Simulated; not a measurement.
# Ta2O5 (P2/m): notebook

Aim: see how the results for Ta2O5 move with the level of theory and the settings. Levels: PBE+D4, PBE+D3(BJ). Tasks: relaxation of cell and atoms.

Everything below comes from runs of the program. Logs are shortened: lines on timing, memory, paths and dates and some standing lists are left out, and cuts for length are marked.

## 1. Starting point

Symmetry: P2/m, No. 10, monoclinic system. The conventional cell has a = 3.841 Å, b = 3.863 Å, c = 6.778 Å, α = 90.00°, β = 105.57°, γ = 90.00°. Around Ta (site symmetry m) lie 5 O at 1.90 to 2.00 Å. O (site symmetry 2/m) is surrounded by 2 Ta at 1.90 Å. Around O (site symmetry m) lie 3 Ta at 1.98 to 2.21 Å. O (site symmetry m) has 2 Ta at 1.93 Å as nearest neighbours.

The cell comes from a database or a generator and needn't be the stable form of this composition.

## 2. Relaxation of cell and atoms, PBE+D4

Input file input.yaml:

```yaml
crystal:
  lattice:
    - [3.8414080139, 0.0, 0.0]
    - [0.0, 3.86271575, 0.0]
    - [-1.8189421445, 0.0, 6.5289594201]
  atoms:
    - { symbol: Ta, position: [0.35046927, 0.0, 0.20868547] }
    - { symbol: Ta, position: [0.64953073, 0.0, 0.79131453] }
    - { symbol: O, position: [0.5, 0.0, 0.5] }
    - { symbol: O, position: [0.81023943, 0.0, 0.12937875] }
    - { symbol: O, position: [0.18976057, 0.0, 0.87062125] }
    - { symbol: O, position: [0.3378757, 0.5, 0.20167071] }
    - { symbol: O, position: [0.6621243, 0.5, 0.79832929] }
hamiltonian:
  xc: pbe
  pseudopotentials: { kind: paw }
  dispersion: d4
kpoints:
  mp_grid: { grid: [7, 7, 4] }
scf:
  occupations: { method: fermi_dirac, width: 0.05 }
output:
  forces: true
  stress: true
  eigenvalues: true
relax:
  f_tol: 0.01
  max_steps: 40
  cell: { stress_tol: 0.05 }
```

Potentials or basis: built-in PAW.

The run is started by

```
> dft run input.yaml --threads 4 --pin off --max-ram 11264MiB --backend cpu --events-out ev --progress --plain --runs-dir out
```

What it wrote:

```text
Warning: RAYON_NUM_THREADS=4 ignored (pool sized by the plan → 4); use --threads N
Engine: dft, aarch64-unknown-linux-gnu
Pseudopotentials: kind: paw
Pseudopotential: Ta, paw, valence charge 13, recommended cutoff 420 eV (normal), Ta.paw
Pseudopotential: O, paw, valence charge 6, recommended cutoff 420 eV (normal), O.paw
Functional definition: PBE
  parameter kappa = 0.804
  parameter beta = 0.06672455060314922
  exchange = pbe_x(kappa = kappa, mu = beta*pi^2/3)
  correlation = pbe_c(beta = beta)
Crystal: 7 atoms, lattice volume = 96.878 Å³
Basis set: ecut = 420 eV, 1913 PW (Γ), exchange–correlation on 54×54×96 points (8 copies of the dense FFT grid, shifted against one another)
Bands: 35, of which v1, the nominal top of the filled ones, is band 28 counted from 1 (27 counted from 0)
Symmetry: 4 space group operations
Space group: P2/m (ITA 10), of the structure as read, at distance tolerance 4.6e-5 Å
k-points: 60 of 196
Non-local potential: Ta, projectors of the file, l = 0: 3, l = 1: 2, l = 2: 2, l = 3: 1
Non-local potential: O, projectors of the file, l = 0: 2, l = 1: 2, l = 2: 1
PAW form: soft (Blöchl's): semilocal exchange-correlation on the pseudo side does not see the compensation charge
PAW one-centre angular grid: Ta, 590 points (default); XC on 64 Gauss nodes
PAW one-centre angular grid: O, 110 points (default); XC on 64 Gauss nodes
Initial density: superposition of atomic densities (neutral atoms: chi_scale 0, normalization atom), corrected by the library's trained network
Initial wavefunctions: pseudopotential atomic-orbital guess
Functional: x = pbe(κ = 0.804, μ = 0.2195149727645171), c = pbe(β = 0.06672455060314922)
SCF iter   1: F=—  HF=-22710.251939 eV  |F-HF|=—  |Δ(HF+E_count)|=         —  Δρ=3.64e-3  dr2=8.40e-3  ethr=1.77e-3  ⟨swp⟩=5.8  Hψ=8781  notcnv=0  defer=1
preconditioner: auto → Resta (q_TF=auto, 2.490 Å⁻¹)  ε∞=5.3  [insulator: Δε(μ)=2.324 eV  Ē_g=11.440 eV  σ=0.050 eV  W_gap=1.00  n_scr=26 (ndim 8)  ℏωp=23.9 eV  f_vac=0.158  D(μ)=0.00/eV (n_scr^D=0)  ε∞_Penn≈5.3]
SCF iter   2: F=—  HF=-22710.251722 eV  |F-HF|=—  |Δ(HF+E_count)|=   2.17e-4  Δρ=1.54e-3  dr2=1.29e-3  ethr=1.50e-5  ⟨swp⟩=2.0  Hψ=3462  notcnv=0  defer=12
SCF iter   3: F=—  HF=-22710.252042 eV  |F-HF|=—  |Δ(HF+E_count)|=   3.20e-4  Δρ=8.00e-4  dr2=3.48e-4  ethr=2.30e-6  ⟨swp⟩=2.0  Hψ=2885  notcnv=0  defer=12
SCF iter   4: F=—  HF=-22710.252255 eV  |F-HF|=—  |Δ(HF+E_count)|=   2.13e-4  Δρ=1.66e-4  dr2=2.09e-5  ethr=6.21e-7  ⟨swp⟩=2.7  Hψ=3820  notcnv=0  defer=12
SCF iter   5: F=—  HF=-22710.251336 eV  |F-HF|=—  |Δ(HF+E_count)|=   9.19e-4  Δρ=8.78e-5  dr2=6.42e-6  ethr=3.73e-8  ⟨swp⟩=2.0  Hψ=3563  notcnv=0  defer=12
SCF iter   6: F=—  HF=-22710.251336 eV  |F-HF|=—  |Δ(HF+E_count)|=   3.24e-7  Δρ=1.94e-5  dr2=2.85e-7  ethr=1.15e-8  ⟨swp⟩=2.0  Hψ=3124  notcnv=0  defer=12
SCF iter   7: F=-22710.251336 eV  HF=-22710.251336 eV  |F-HF|=1.86e-8  |Δ(HF+E_count)|=   3.11e-7  Δρ=6.37e-6  dr2=3.62e-8  ethr=1.79e-10  ⟨swp⟩=9.4  Hψ=8649  notcnv=0
SCF 1 converged in 7 iterations: F = -22710.251336 eV  dr2 = 3.62e-8
relax step   1: F+E_penalty+E_count = -22710.25133593 eV  Δ(F+E_penalty+E_count) = +0.000e0 eV  max|allowed force component| = 6.522e-2 eV/Å  Δτ_max = 0.0000 Å  P = +2.077 GPa  Ω = 96.878 Å³  (7 SCF iters, dr2 threshold 1.00e-7 eV, accepted)
Crystal: 7 atoms, lattice volume = 97.876 Å³
Basis set: ecut = 420 eV, 1937 PW (Γ), exchange–correlation on 54×54×96 points (8 copies of the dense FFT grid, shifted against one another)
Initial density: handed on by an earlier stage of this run
Initial wavefunctions: those handed on with the density
iter 1 solved again at ethr=7.31e-6 eV; its pass at ethr=3.10e-3 eV (dr2=4.09e-3 eV) is discarded
[... 60 lines left out ...]
SCF iter   2: F=—  HF=-22710.259390 eV  |F-HF|=—  |Δ(HF+E_count)|=   1.50e-5  Δρ=3.13e-4  dr2=5.79e-5  ethr=2.67e-7  ⟨swp⟩=1.0  Hψ=2100  notcnv=0
SCF iter   3: F=—  HF=-22710.258482 eV  |F-HF|=—  |Δ(HF+E_count)|=   9.08e-4  Δρ=9.75e-5  dr2=8.09e-6  ethr=1.03e-7  ⟨swp⟩=2.2  Hψ=3333  notcnv=0
SCF iter   4: F=—  HF=-22710.258482 eV  |F-HF|=—  |Δ(HF+E_count)|=   8.91e-8  Δρ=2.58e-5  dr2=4.61e-7  ethr=1.44e-8  ⟨swp⟩=2.0  Hψ=3128  notcnv=0
SCF iter   5: F=—  HF=-22710.258482 eV  |F-HF|=—  |Δ(HF+E_count)|=   3.45e-7  Δρ=8.97e-6  dr2=6.01e-8  ethr=8.23e-10  ⟨swp⟩=2.2  Hψ=3166  notcnv=0
SCF iter   6: F=-22710.258482 eV  HF=-22710.258482 eV  |F-HF|=1.77e-8  |Δ(HF+E_count)|=   4.33e-8  Δρ=6.00e-6  dr2=2.78e-8  ethr=7.17e-11  ⟨swp⟩=5.1  Hψ=7500  notcnv=0
SCF 7 converged in 6 iterations: F = -22710.258482 eV  dr2 = 2.78e-8
relax step   7: F+E_penalty+E_count = -22710.25848205 eV  Δ(F+E_penalty+E_count) = +4.421e-5 eV  max|allowed force component| = 7.681e-4 eV/Å  Δτ_max = 0.0070 Å  P = +0.002 GPa  Ω = 97.793 Å³  energy of the carried Pulay correction = -1.114e-4 eV  (6 SCF iters, dr2 threshold 4.01e-8 eV, accepted)
iter 1 solved again at ethr=2.77e-8 eV; its pass at ethr=3.10e-3 eV (dr2=1.55e-5 eV) is discarded
SCF iter   1: F=—  HF=-22710.259479 eV  |F-HF|=—  |Δ(HF+E_count)|=         —  Δρ=2.87e-5  dr2=1.89e-7  ethr=2.77e-8  ⟨swp⟩=4.0  Hψ=15443  notcnv=0
SCF iter   2: F=—  HF=-22710.258580 eV  |F-HF|=—  |Δ(HF+E_count)|=   8.99e-4  Δρ=1.64e-5  dr2=1.30e-7  ethr=3.37e-10  ⟨swp⟩=3.3  Hψ=5346  notcnv=0
SCF iter   3: F=—  HF=-22710.258581 eV  |F-HF|=—  |Δ(HF+E_count)|=   7.88e-7  Δρ=1.00e-5  dr2=1.99e-8  ethr=2.32e-10  ⟨swp⟩=2.0  Hψ=2414  notcnv=0
SCF iter   4: F=—  HF=-22710.258582 eV  |F-HF|=—  |Δ(HF+E_count)|=   1.46e-6  Δρ=2.96e-6  dr2=1.62e-9  ethr=3.56e-11  ⟨swp⟩=2.2  Hψ=2993  notcnv=0
SCF iter   5: F=—  HF=-22710.258582 eV  |F-HF|=—  |Δ(HF+E_count)|=   1.37e-7  Δρ=7.82e-7  dr2=4.57e-10  ethr=2.89e-12  ⟨swp⟩=2.0  Hψ=3284  notcnv=0
SCF iter   6: F=-22710.258582 eV  HF=-22710.258582 eV  |F-HF|=7.42e-10  |Δ(HF+E_count)|=  1.53e-10  Δρ=2.80e-7  dr2=5.02e-11  ethr=1.00e-12  ⟨swp⟩=3.8  Hψ=8603  notcnv=0
SCF 8 converged in 6 iterations: F = -22710.258582 eV  dr2 = 5.02e-11
relax step   8: F+E_penalty+E_count = -22710.25858247 eV  Δ(F+E_penalty+E_count) = -1.004e-4 eV  max|allowed force component| = 7.546e-4 eV/Å  Δτ_max = 0.0000 Å  P = +0.003 GPa  Ω = 97.793 Å³  stress off target by 2.40e-2 GPa  SCF on the basis re-selected at this cell (its energy is not comparable with the rows above)  (6 SCF iters)
basis re-selected at this cell: Δ(F+E_penalty+E_count) = -1.004e-4 eV, ΔP = +0.001 GPa vs the last step (what re-selecting the basis moved, of the pressure what is left beyond the Pulay correction that the steps carried, after the strain that the cell walked since its last selection, with what the two solves' SCF thresholds leave and, on support functions, any second-order correction that the steps lacked; it is no measure of the basis error at this ecutwfc). This SCF's stress stands 2.40e-2 GPa from its target on what of the cell is left free (relax.cell.stress_tol is 5.00e-2 GPa) and its largest allowed force component is 7.55e-4 eV/Å (relax.f_tol is 1.00e-2 eV/Å): within both
SCF converged after 6 iterations
Free energy (F): -22710.258582 eV
Harris-Foulkes:  -22710.258582 eV  (|F-HF|=7.42e-10)
Internal energy: -22710.258582 eV  (E = F + TS)
E sigma→0 (E₀):  -22710.258582 eV
Fermi energy:    8.096807 eV
--- Per-component energies (eV) ---
  E_band       = -553.364912
  E_kinetic    = 1600.136156
  E_local      = -4431.003404  (includes V_loc(G=0)·N_el)
  E_nonlocal   = 268.446193
  E_hartree    = 1644.398775
  E_xc         = -802.539859
  E_vxc        = -874.185260  (∫ρ·V_xc dr)
  E_paw        = -17584.611516  (= ΣΔE_a)
  E_vpaw       = -405.568667  (= ΣTr[D̂ρ^β])
  E_aug_tail   = 0.012441  (compensation charges beyond the density's cutoff)
  E_ewald      = -3404.036149
  E_disp       = -1.061220  (pairwise vdW)
  E_smearing   = -0.000000  (= −TS)
  E_closure    = -0.000000  (closes the sum)
  Σ components = -22710.258582   (vs F -22710.258582, Δ=0.00e0)
--- Forces (eV/Å), atoms counted from 1 ---
  atom   1  Ta     0.00020551     0.00000000    -0.00051069
  atom   2  Ta    -0.00020551     0.00000000     0.00051069
  atom   3  O      0.00000000     0.00000000     0.00000000
  atom   4  O      0.00030244     0.00000000     0.00067464
  atom   5  O     -0.00030244     0.00000000    -0.00067464
  atom   6  O      0.00065158    -0.00000000    -0.00075456
  atom   7  O     -0.00065158     0.00000000     0.00075456
  max |Σ_I F_I| component: 2.17e-19 eV/Å
--- Stress (GPa, compression-positive) ---
        0.002365       0.000000      -0.017486
        0.000000      -0.003884      -0.000000
       -0.017486      -0.000000       0.009841
  P = ⅓ Tr σ = 0.0028 GPa (0.028 kbar)
--- Band table (eV; the first three rows and the last of 60) ---
  k-point 0: bands = ["-60.8415", "-60.8338", "-27.6128", "-27.4342", "-27.3794", "-27.3785", "-27.2510", "-27.2316", "-11.4469", "-10.6705", "-10.0457", "-9.9829", "-9.9621", "1.9529", "2.0023", "2.0870", "3.7731", "3.8149", "4.4156", "4.5639", "4.8633", "5.2238", "5.5156", "5.9445", "6.0559", "6.1738", "6.3617", "6.3788", "9.2397", "9.6243", "9.7838", "11.2779", "11.3309", "12.2933", "12.7969"]
  k-point 1: bands = ["-60.8413", "-60.8340", "-27.5839", "-27.4358", "-27.4097", "-27.3770", "-27.2495", "-27.2331", "-11.3680", "-10.6744", "-10.1702", "-10.0138", "-9.8860", "1.2895", "1.9903", "2.8734", "3.8325", "4.0500", "4.3546", "4.3788", "4.7659", "5.2649", "5.6255", "6.0057", "6.0580", "6.0717", "6.2778", "6.3219", "9.2207", "9.6462", "9.7649", "11.2099", "11.4362", "12.7369", "12.7556"]
  k-point 2: bands = ["-60.8411", "-60.8342", "-27.5368", "-27.4584", "-27.4373", "-27.3755", "-27.2477", "-27.2349", "-11.2748", "-10.6804", "-10.2877", "-10.0111", "-9.8628", "1.0435", "1.9070", "3.4168", "3.9098", "4.1216", "4.2775", "4.4356", "4.5062", "5.3094", "5.7921", "5.9089", "6.0642", "6.1235", "6.1864", "6.2076", "9.2034", "9.6663", "9.7496", "11.1376", "11.5375", "12.6839", "12.7547"]
  k-point 59: bands = ["-60.8372", "-60.8352", "-27.6020", "-27.5552", "-27.4433", "-27.3887", "-27.3507", "-27.3432", "-10.4905", "-9.9889", "-9.7863", "-8.6604", "-8.6195", "0.9216", "1.5312", "1.5779", "1.7581", "2.0744", "2.0795", "2.3599", "2.7048", "3.2106", "4.3773", "4.5745", "4.7098", "6.2354", "6.8161", "6.9140", "10.2429", "11.8610", "12.4160", "12.8356", "13.2731", "13.5093", "14.2511"]
--- Relaxed structure (6 steps of the walk, 6 accepted, 2 SCFs on fresh bases) ---
  F+E_penalty+E_count = -22710.25858247 eV   max|allowed force component| = 7.546e-4 eV/Å   (the final SCF, on the basis selected at the relaxed cell)
  cell:  # Å, volume = 97.7933 Å³
    - [3.8519492300018157, -5.837382221067099e-18, -0.02628923239561692]
    - [-5.869761338159389e-18, 3.8753994125713045, 2.944442395206574e-18]
    - [-1.868615387495271, 7.740901253026603e-18, 6.5638213400986425]
  atoms:
    - { symbol: Ta, position: [0.35407041351058965, 7.841176342444681e-20, 0.2088943946948683] }
    - { symbol: Ta, position: [0.6459295864894103, -7.841176342444676e-20, 0.7911056053051315] }
    - { symbol: O, position: [0.5, -9.62964972193618e-35, 0.5] }
    - { symbol: O, position: [0.8145309298240662, 2.5790463701008993e-19, 0.13006592556192154] }
    - { symbol: O, position: [0.1854690701759338, -2.5790463701009013e-19, 0.8699340744380785] }
    - { symbol: O, position: [0.34973928566976675, 0.49999999999999994, 0.20242144934863157] }
    - { symbol: O, position: [0.6502607143302331, 0.49999999999999994, 0.7975785506513684] }
```

Wall time 23 s (4 threads of Arm Neoverse V2, shared host); peak memory 0.51 GiB.

Results:

```yaml
Free_energy: -22710.2586 eV
Relaxed_volume: 13.97 Å³/atom
Relaxed_cell: a = 3.852 Å, b = 3.875 Å, c = 6.825 Å, α = 90.00°, β = 106.28°, γ = 90.00°
Space_group_after_relaxing_to_0.05_Å: Cmmm (No. 65)
Energy_gained_by_relaxing: 1.0 meV/atom
Ionic_steps: 8
Pressure_after_relaxing: 0.0 GPa
Band_gap_on_the_k_mesh: 2.29 eV, indirect (least direct gap 2.86 eV)
```

Step by step:
```csv
step,energy change (eV),largest force (eV/Å),volume (Å³)
1,0.0000,0.0653,96.88
2,-0.0022,0.0246,97.88
3,-0.0029,0.0228,97.78
4,-0.0034,0.0341,97.76
5,-0.0034,0.0028,97.76
6,-0.0072,0.0028,97.76
7,-0.0071,0.0010,97.79
8,-0.0072,0.0010,97.79
```

Final structure:
```
CELL_PARAMETERS angstrom
3.85195 0.00000 -0.02629
0.00000 3.87540 0.00000
-1.86862 0.00000 6.56382
ATOMIC_POSITIONS crystal
Ta 0.35407 0.00000 0.20889
Ta 0.64593 0.00000 0.79111
O 0.50000 0.00000 0.50000
O 0.81453 0.00000 0.13007
O 0.18547 0.00000 0.86993
O 0.34974 0.50000 0.20242
O 0.65026 0.50000 0.79758
```

Caveat: odd divisions of the mesh miss points on the zone boundary, where band edges often lie, so the gap on the mesh can be too wide; the plane-wave basis is chosen anew once the cell has moved, so the energies of steps on either side of that aren't comparable; the pressure holds a Pulay correction of +0.6 GPa for the finite cutoff; spin-orbit coupling is left out, which moves the levels of the heavy elements.

## 3. Relaxation of cell and atoms, PBE+D3(BJ)

input.yaml: that of step 2 with these lines changed.

```diff
@@ -16,3 +16,3 @@
   pseudopotentials: { kind: paw }
-  dispersion: d4
+  dispersion: d3bj
 kpoints:
```

Potentials or basis: built-in PAW.

The run is started by

```
> dft run input.yaml --threads 4 --pin off --max-ram 11264MiB --backend cpu --events-out ev --progress --plain --runs-dir out
```

It took 20 s on 4 threads of Arm Neoverse V2, shared host; peak memory 0.51 GiB.

Results (log left out):

* Free energy: -22710.4301 eV
* Relaxed volume: 13.96 Å³/atom
* Relaxed cell: a = 3.852 Å, b = 3.875 Å, c = 6.822 Å, α = 90.00°, β = 106.27°, γ = 90.00°
* Space group after relaxing (to 0.05 Å): Cmmm (No. 65)
* Energy gained by relaxing: 0.9 meV/atom
* Ionic steps: 8
* Pressure after relaxing: 0.0 GPa
* Band gap on the k mesh: 2.29 eV, indirect (least direct gap 2.86 eV)

The path:
```
step  energy change (eV)  largest force (eV/Å)  volume (Å³)
   1              0.0000                0.0673        96.88
   2             -0.0019                0.0248        97.83
   3             -0.0025                0.0223        97.73
   4             -0.0030                0.0194        97.71
   5             -0.0030                0.0025        97.72
   6             -0.0066                0.0025        97.72
   7             -0.0065                0.0010        97.75
   8             -0.0066                0.0010        97.75
```

Final structure:
```xyz
7
Lattice="3.8516 0.0000 -0.0258 0.0000 3.8753 0.0000 -1.8677 0.0000 6.5612" Properties=species:S:1:pos:R:3 pbc="T T T"
Ta    0.9734    0.0000    1.3612
Ta    1.0105    0.0000    5.1742
O     0.9920    0.0000    3.2677
O     2.8941    0.0000    0.8325
O    -0.9102    0.0000    5.7029
O     0.9682    1.9376    1.3197
O     1.0157    1.9376    5.2156
```

Levels at points of the mesh, in eV from the valence-band top:
| k point | band 24 | band 25 | band 26 | band 27 | band 28 | band 29 | band 30 | band 31 | band 32 | band 33 |
| --- | --- | --- | --- | --- | --- | --- | --- | --- | --- | --- |
| (0.00, 0.00, 0.00) | -0.97 | -0.86 | -0.74 | -0.55 | -0.53 | 2.33 | 2.71 | 2.87 | 4.36 | 4.42 |
| (0.00, 0.00, -0.50) | -1.00 | -0.85 | -0.79 | -0.73 | -0.71 | 2.29 | 2.75 | 2.84 | 4.22 | 4.63 |

Caveat: odd divisions of the mesh miss points on the zone boundary, where band edges often lie, so the gap on the mesh can be too wide; the plane-wave basis is chosen anew once the cell has moved, so the energies of steps on either side of that aren't comparable; the pressure holds a Pulay correction of +0.6 GPa for the finite cutoff; spin-orbit coupling is left out, which moves the levels of the heavy elements.
